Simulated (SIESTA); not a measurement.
Crystal: Bi2O3.

```
Bi O
1.0
     3.85352    0.00000    0.00000
    -1.92676    3.33725    0.00000
     0.00000    0.00000    5.92726
Bi O
2 3
Direct
  0.33333 0.66667 0.24352
  0.66667 0.33333 0.75648
  0.00000 0.00000 0.00000
  0.33333 0.66667 0.63152
  0.66667 0.33333 0.36848
```

Measurements of this composition are mostly on another form, of space group No. 14.

Base run:

| Property | Result |
| --- | --- |
| Program | SIESTA 5.4.2 |
| Functional | LDA |
| Potentials or basis | PseudoDojo 0.4 standard (LDA files) |
| Basis | DZP (energy shift 0.003 Ry; two zetas on semicore shells) |
| Grid cutoff | 800 Ry |
| Energy shift | 0.003 Ry |
| k mesh | 8 × 8 × 5 |
| Occupations | fermi-dirac, width 0.05 eV |
| Spin | no spin polarisation |

Its results: band gap on the k mesh 1.24 eV, indirect (least direct gap 1.71 eV); pressure -0.9 GPa; largest force 0.398 eV/Å.

Q: The run is repeated on the same cell with these changes: functional from LDA to PBEsol; potentials or basis from PseudoDojo 0.4 standard (LDA files) to PseudoDojo 0.4 standard (PBEsol files). What comes out?

A: Band gap on the k mesh 1.21 eV, indirect (least direct gap 1.67 eV); pressure 2.9 GPa; largest force 0.568 eV/Å.

Caveats: spin-orbit coupling is left out, which as a rule narrows the gap of such compounds by several tenths of an eV; the mesh misses the band edges, which the band path finds closer together; the basis of atomic orbitals isn't converged, which shifts pressures, moduli and gaps.

Wall time of the runs with 5 atoms in the input: LDA band structure, 91 s; PBEsol band structure, 95 s. They ran on one thread of Arm Neoverse V1. Launch command: `siesta < Bi2O3.fdf > Bi2O3.out 2>&1`. This isn't a like-for-like benchmark. The hosts were shared with other jobs.
